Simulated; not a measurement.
A relaxation computed with an electronic-structure code, from input to last step.

```yaml
crystal:
  lattice:
    - [-5.0323577651, 0.0, 0.0]
    - [0.0, -4.3765261746, 4.3090560487]
    - [0.0, 4.3765261746, 4.3090560487]
  atoms:
    - { symbol: Ti, position: [0.5, 0.5, 0.5] }
    - { symbol: Ti, position: [0.0, 0.0, 0.0] }
    - { symbol: Ti, position: [0.75, 0.0, 0.5] }
    - { symbol: Ti, position: [0.25, 0.5, 0.0] }
    - { symbol: Ge, position: [0.5, 0.1678956263, 0.1678956263] }
    - { symbol: Ge, position: [0.0, 0.6678956263, 0.6678956263] }
    - { symbol: Ge, position: [0.5, 0.8321043737, 0.8321043737] }
    - { symbol: Ge, position: [0.0, 0.3321043737, 0.3321043737] }
    - { symbol: Ge, position: [0.25, 0.8321043737, 0.3321043737] }
    - { symbol: Ge, position: [0.75, 0.3321043737, 0.8321043737] }
    - { symbol: Ge, position: [0.25, 0.1678956263, 0.6678956263] }
    - { symbol: Ge, position: [0.75, 0.6678956263, 0.1678956263] }
basis:
  ecutwfc: 500
kpoints:
  mp_grid: { grid: [8, 6, 6] }
hamiltonian:
  xc: r2scan
scf:
  occupations: { method: gaussian, width: 0.1 }
output:
  forces: true
  stress: true
  eigenvalues: true
relax:
  adjacent_minimum: "off"
  f_tol: 0.015
  max_steps: 60
  cell: { stress_tol: 0.15 }
```

```bash
dft run input.yaml --threads 2 --pin off --max-ram 5120MiB --backend cpu --events-out ev --progress --plain --runs-dir out
```

Computed with an electronic-structure code, DFT r2SCAN, scalar-relativistic, plane waves, PAW.

Of 4 frames 3 are shown, positions in Å and forces in eV/Å; the SCF threshold varies from step to step. Steps run on the plane waves of an earlier cell, with a Pulay correction in the pressure. The basis is chosen afresh for the last frame, the zero of the energies, and at times for earlier ones too; energy and pressure can step there, also at an unchanged geometry. Where two frames share a geometry here, they differ by under 2 meV/atom and 0.3 GPa.

```xyz
12
Lattice="-5.0324 0.0000 0.0000 0.0000 -4.3765 4.3091 0.0000 4.3765 4.3091" Properties=species:S:1:pos:R:3:forces:R:3 pbc="T T T" step=1 free_energy_over_end_meV_per_atom=0.05 pressure_GPa=-0.01
Ti   -2.5162    0.0000    4.3091    0.0000    0.0000    0.0000
Ti    0.0000    0.0000    0.0000    0.0000    0.0000    0.0000
Ti   -3.7743    2.1883    2.1545    0.0000    0.0000    0.0000
Ti   -1.2581   -2.1883    2.1545    0.0000    0.0000    0.0000
Ge   -2.5162    0.0000    1.4469    0.0000    0.0000    0.0207
Ge    0.0000    0.0000    5.7560    0.0000    0.0000    0.0207
Ge   -2.5162    0.0000    7.1712    0.0000    0.0000   -0.0207
Ge    0.0000    0.0000    2.8621    0.0000    0.0000   -0.0207
Ge   -1.2581   -2.1883    5.0166    0.0000    0.0000   -0.0207
Ge   -3.7743    2.1883    5.0166    0.0000    0.0000   -0.0207
Ge   -1.2581    2.1883    3.6015    0.0000    0.0000    0.0207
Ge   -3.7743   -2.1883    3.6015    0.0000    0.0000    0.0207
12
Lattice="-5.0331 0.0000 0.0000 0.0000 -4.3724 4.3159 0.0000 4.3724 4.3159" Properties=species:S:1:pos:R:3:forces:R:3 pbc="T T T" step=2 free_energy_over_end_meV_per_atom=0.02 pressure_GPa=-0.04
Ti   -2.5166    0.0000    4.3159    0.0000    0.0000    0.0000
Ti    0.0000    0.0000    0.0000    0.0000    0.0000    0.0000
Ti   -3.7749    2.1862    2.1580    0.0000    0.0000    0.0000
Ti   -1.2583   -2.1862    2.1580    0.0000    0.0000    0.0000
Ge   -2.5166    0.0000    1.4523    0.0000    0.0000    0.0072
Ge    0.0000    0.0000    5.7682    0.0000    0.0000    0.0072
Ge   -2.5166    0.0000    7.1796    0.0000    0.0000   -0.0072
Ge    0.0000    0.0000    2.8637    0.0000    0.0000   -0.0072
Ge   -1.2583   -2.1862    5.0216    0.0000    0.0000   -0.0072
Ge   -3.7749    2.1862    5.0216    0.0000    0.0000   -0.0072
Ge   -1.2583    2.1862    3.6102    0.0000    0.0000    0.0072
Ge   -3.7749   -2.1862    3.6102    0.0000    0.0000    0.0072
12
Lattice="-5.0361 0.0000 0.0000 0.0000 -4.3714 4.3125 0.0000 4.3714 4.3125" Properties=species:S:1:pos:R:3:forces:R:3 pbc="T T T" step=4 free_energy_over_end_meV_per_atom=0.00 pressure_GPa=0.01
Ti   -2.5181    0.0000    4.3125    0.0000    0.0000    0.0000
Ti    0.0000    0.0000    0.0000    0.0000    0.0000    0.0000
Ti   -3.7771    2.1857    2.1562    0.0000    0.0000    0.0000
Ti   -1.2590   -2.1857    2.1562    0.0000    0.0000    0.0000
Ge   -2.5181    0.0000    1.4523    0.0000    0.0000    0.0026
Ge    0.0000    0.0000    5.7647    0.0000    0.0000    0.0026
Ge   -2.5181    0.0000    7.1726    0.0000    0.0000   -0.0026
Ge    0.0000    0.0000    2.8602    0.0000    0.0000   -0.0026
Ge   -1.2590   -2.1857    5.0164    0.0000    0.0000   -0.0026
Ge   -3.7771    2.1857    5.0164    0.0000    0.0000   -0.0026
Ge   -1.2590    2.1857    3.6085    0.0000    0.0000    0.0026
Ge   -3.7771   -2.1857    3.6085    0.0000    0.0000    0.0026
```

Time: 2.7 min on 2 threads of Intel(R) Xeon(R) Platinum 8488C (Sapphire Rapids) (shared host), peak memory 1.6 GiB.